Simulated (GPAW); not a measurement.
Set up this calculation in GPAW 26.7.0, as an ASE script.

```
Task                : relaxation of cell and atoms
Functional          : M06-L
Potentials or basis : GPAW PAW data sets (gpaw-data 1.2.1)
Cutoff              : 800 eV
Basis               : pw
k mesh              : 7 × 7 × 4
Occupations         : fermi-dirac, width 0.05 eV
Spin                : no spin polarisation
Maxiter             : 150
Optimizer           : BFGS
Fmax                : 0.01 eV/Å
Max steps           : 100
Convergence         : density=1e-06 energy=1e-06 eigenstates=1e-10
```

The structure of SiC (Moissanite) lies in SiC.xyz:

```xyz
4
Lattice="3.0760000000 0.0000000000 0.0000000000 -1.5380000000 2.6638941420 0.0000000000 0.0000000000 0.0000000000 5.0480000000" Properties=species:S:1:pos:R:3 pbc="T T T"
Si     1.5380000002      0.8879647139      2.5240000000
Si    -0.0000000002      1.7759294281      0.0000000000
C      1.5380000002      0.8879647139      4.4674800000
C     -0.0000000002      1.7759294281      1.9434800000
```

The input as run:

run.py

```python
from ase.filters import FrechetCellFilter
from ase.io import read, write
from ase.optimize import BFGS
from gpaw import GPAW, PW

atoms = read('SiC.xyz')

calc = GPAW(mode=PW(800),
            xc='M06-L',
            kpts={'size': (7, 7, 4), 'gamma': True},
            occupations={'name': 'fermi-dirac', 'width': 0.05},
            nbands=18,
            convergence={'density': 1e-06, 'energy': 1e-06, 'eigenstates': 1e-10},
            maxiter=150,
            txt='gpaw.txt')
atoms.calc = calc
opt = BFGS(FrechetCellFilter(atoms), trajectory='relax.traj', logfile='-')
done = opt.run(fmax=0.01, steps=100)
calc.write('gs.gpw')
write('result.traj', atoms)
print('Converged:', done)
print('Cell:', atoms.cell.cellpar().round(4))
print('Volume:', round(atoms.get_volume(), 4))
print(atoms.get_scaled_positions().round(5))
```

Potentials or basis: GPAW PAW data sets (gpaw-data 1.2.1), pw.

The run is started by

```bash
$ OMP_NUM_THREADS=1 python run.py
```

Results of the run:

* Relaxed volume: 10.19 Å³/atom
* Relaxed cell: a = 3.060 Å, b = 3.060 Å, c = 5.026 Å, α = 90.00°, β = 90.00°, γ = 120.00°
* Space group after relaxing (to 0.05 Å): P6_3mc (No. 186)
* Energy gained by relaxing: 11.4 meV/atom
* Ionic steps: 9
* Pressure after relaxing: 0.0 GPa
* Band gap on the k mesh: 2.60 eV, indirect (least direct gap 4.30 eV)

Caveat: the real-space grid changes only in steps as the cell moves; the PAW data sets were made with another functional, which shifts forces and pressure a little; an odd mesh through Γ misses points on the zone boundary, where band edges often lie.

Run time: 28 min on 1 thread of Arm Neoverse V2, with other jobs on the host, peak memory 0.63 GiB.
